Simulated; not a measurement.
A run of the program is set up as follows.

The input input.yaml:

```yaml
crystal:
  lattice:
    - [2.7794667, 0.0, 0.0]
    - [0.0, 2.7794667, 0.0]
    - [0.0, 0.0, 3.90431543]
  atoms:
    - { symbol: Pd, position: [0.0, 0.0, 0.0] }
    - { symbol: Li, position: [0.5, 0.5, 0.5] }
    - { symbol: H, position: [0.5, 0.5, 0.0] }
hamiltonian:
  xc: { exchange: pbe, correlation: pbe, exx: { coeff: 0.25, omega: 0.6 } }
  pseudopotentials: { kind: paw }
kpoints:
  mp_grid: { grid: [5, 5, 4] }
scf:
  occupations: { method: fermi_dirac, width: 0.05 }
output:
  forces: true
  stress: true
  eigenvalues: true
```

Potentials or basis: built-in PAW.

Command:

```sh
$ dft run input.yaml --threads 2 --pin off --max-ram 5632MiB --backend cpu --events-out ev --progress --plain --runs-dir out
```

Q: What does it give for the pressure?

A: 0.5 GPa.

Q: Predict the band gap on the k mesh.

A: None (metal or under the smearing width).

Stress tensor (GPa, compression positive):
```
0.29 0.00 0.00
0.00 0.29 0.00
0.00 0.00 0.95
```

Caveat: the k mesh is coarse (spacing up to 0.45 Å⁻¹), so the values aren't converged, least of all with exact exchange; the PAW data sets come from PBE, with cores solved anew for the run's functional, which leaves a small shift of forces and pressure; the thresholds are loose for stress.

Timing: a run of the calculation behind this (3 atoms in its input) took 19 s of wall time on 2 threads of Intel Xeon at 2.7 GHz, with a peak memory of 0.73 GiB. The host was shared, so the time is rough. The program was a development build.
